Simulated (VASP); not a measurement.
# AlIr: single point with PBEsol

AlIr:

```
CELL_PARAMETERS angstrom
3.41053 0.00000 0.00000
0.00000 3.41053 0.00000
0.00000 0.00000 3.41053
ATOMIC_POSITIONS crystal
Al 0.00000 0.00000 0.00000
Ir 0.50000 0.50000 0.50000
```

The cell comes from a database or a generator and needn't be the stable form of this composition.

The cell isn't the ideal one: Au replaced by Ir, lengths x 1.012, strained and moved within the space group.

* Program: VASP 6.6.1
* Task: single point
* Functional: PBEsol
* Potentials or basis: VASP PAW PBE potentials, release 64 (Al, Ir)
* Cutoff: 520 eV
* k mesh: 6 × 6 × 6
* Occupations: gaussian, width 0.1 eV
* Spin: no spin polarisation
* Dipole correction: no
* Further INCAR settings: ALGO = Normal; EDIFF = 1e-06; NBANDS = 13

```json
{
 "Pressure": "-38.6 GPa",
 "Band gap on the k mesh": "none (metal or under the smearing width)"
}
```

Levels at points of the mesh, in eV from the Fermi level:
| k point | band 2 | band 3 | band 4 | band 5 | band 6 | band 7 | band 8 | band 9 | band 10 | band 11 |
| --- | --- | --- | --- | --- | --- | --- | --- | --- | --- | --- |
| (0.00, 0.00, 0.00) | -3.14 | -3.14 | -0.98 | -0.98 | -0.98 | 3.65 | 3.65 | 3.65 | 6.52 | 8.55 |
| (0.50, 0.00, 0.00) | -5.49 | -2.72 | -2.07 | -2.07 | -0.85 | 0.05 | 6.73 | 8.13 | 8.13 | 8.16 |
| (0.50, 0.50, 0.00) | -3.33 | -1.79 | -1.79 | -1.74 | -1.74 | -0.19 | 1.21 | 2.45 | 7.09 | 11.13 |
| (0.50, 0.50, 0.50) | -3.93 | -3.93 | -0.22 | -0.14 | -0.14 | 2.45 | 2.45 | 2.45 | 3.68 | 5.21 |

Wall time 4 s on 1 thread of AMD EPYC 9R45 96-Core Processor (Zen 5) (shared host), peak memory 0.13 GiB.

Caveat: the cell as given lies far from equilibrium; so large a pressure means that the cell lies far from this level's equilibrium, or that cutoff or potentials fall short; the potentials were made for another functional, which shifts forces and pressure. The run has no spin-orbit coupling, so splittings on Ir are missing.
